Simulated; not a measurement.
A crystal relaxed with r2SCAN in a plane-wave code has space group Pm-3m (No. 221) and a = 4.886 Å.

| atom | site | x | y | z |
| --- | --- | --- | --- | --- |
| Ca | 3c | 0.5000 | 0.0000 | 0.5000 |
| Bi | 1a | 0.0000 | 0.0000 | 0.0000 |
| Xx | 1b | 0.5000 | 0.5000 | 0.5000 |

The r2SCAN gap is direct at Γ: 0.73 eV. With HSE06 the gap is 1.06 eV and direct, at Γ. Meshes: r2SCAN 6×6×6, HSE06 4×4×4.

Q: Which element is Xx?
A. As
B. Sb
C. N
D. P

A: C. Xx is N: a 5-atom cell of Ca₃BiN (Pm-3m) from a materials database. Around Ca lie 2 N at 2.44 Å and 4 Bi at 3.45 Å; around Bi lie 12 Ca at 3.45 Å; around N lie 6 Ca at 2.44 Å.

No spin polarisation and no zero-point or thermal motion.

Spin-orbit coupling is left out; in compounds of Pb, Bi, Tl or Hg it can lower a gap by up to about 1 eV, split its edges or invert the bands.

The meshes of the hybrids are coarse, so their gaps aren't converged to the digits shown.

Time and hardware: 7 timed runs behind this (inputs of 5 atoms) took 1.4 to 30 s of wall time each (median 3.4 s), on 4 threads of Arm Neoverse V2. The hosts were shared, so the times are rough. The program was a development build.
